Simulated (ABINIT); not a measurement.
Crystal: ScF3.

```
Sc F
1.0
     4.01245    0.00000    0.00000
     0.00000    4.01245    0.00000
     0.00000    0.00000    4.01245
Sc F
1 3
Direct
  0.00000 0.00000 0.00000
  0.00000 0.00000 0.50000
  0.00000 0.50000 0.00000
  0.50000 0.00000 0.00000
```

Base run:

| Quantity | Value |
| --- | --- |
| Program | ABINIT 10.8.3 (patched build) |
| Functional | LDA |
| Potentials or basis | JTH PAW LDA v2.0 |
| Cutoff | 626 eV |
| k mesh | 4 × 4 × 4 |
| Occupations | fermi-dirac, width 0.05 eV |
| Spin | no spin polarisation |

Its results: band gap on the k mesh 6.20 eV, indirect (least direct gap 6.74 eV); pressure -2.9 GPa.

Problem. The run is repeated on the same cell with these changes: k mesh from 4 × 4 × 4 to 3 × 3 × 3. What comes out?

Solution. Band gap on the k mesh 6.34 eV, indirect (least direct gap 6.73 eV); pressure -2.9 GPa.

Caveats: some runs use coarse meshes; the atomic spheres overlap; an odd mesh through Γ misses points on the zone boundary, where band edges often lie (some runs).

Of two timed runs behind this (LDA single point; inputs of 4 atoms), the shorter needed 9 s of wall time and the longer 24 s, on one thread of Arm Neoverse V2. Launch command: `abinit run.abi > log 2>&1`. The hosts were shared with other jobs.
